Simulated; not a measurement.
The system is AlIr.

```
Ir Al
1.0
     2.99455    0.00000    0.00000
     0.00000    2.99455    0.00000
     0.00000    0.00000    2.99455
Ir Al
1 1
Cartesian
  1.4973 1.4973 1.4973
  0.0000 0.0000 0.0000
```

The cell comes from a database or a generator and needn't be the stable form of this composition.

* Program: an electronic-structure code
* Task: relaxation of cell and atoms
* Functional: BLYP
* Potentials or basis: all-electron LAPW, scalar-relativistic
* Basis error allowed: 0.001 eV/atom
* k mesh: 9 × 9 × 9
* Occupations: fermi-dirac, width 0.05 eV
* Spin: no spin polarisation

At the start: volume 13.43 Å³/atom.

**Question.** How do energy, volume and symmetry change on relaxing?

**Answer.** Over 5 steps the energy falls by 29.8 meV/atom and the volume is 14.20 Å³/atom (+5.8 %); space group Pm-3m (No. 221, to 0.05 Å).

The path:
| step | energy change (eV) | largest force (eV/Å) | volume (Å³) |
| --- | --- | --- | --- |
| 1 | 0.0000 | 0.0000 | 26.85 |
| 2 | -0.0519 | 0.0000 | 29.00 |
| 3 | -0.0594 | 0.0000 | 28.46 |
| 4 | -0.0595 | 0.0000 | 28.40 |
| 5 | -0.0595 | 0.0000 | 28.40 |

Final structure:
```xyz
2
Lattice="3.0510 0.0000 0.0000 0.0000 3.0510 0.0000 0.0000 0.0000 3.0510" Properties=species:S:1:pos:R:3 pbc="T T T"
Ir    1.5255    1.5255    1.5255
Al    0.0000    0.0000    0.0000
```

Run time: the BLYP cell relaxation behind this (2 atoms in its input) took 27 s of wall time on one thread of Arm Neoverse V2, with a peak memory of 0.32 GiB. The command was `dft run input.yaml --threads 1 --pin off --max-ram 3072MiB --backend cpu --events-out ev --progress --plain --runs-dir out`. The host was shared, so the time is rough. The program was a development build.
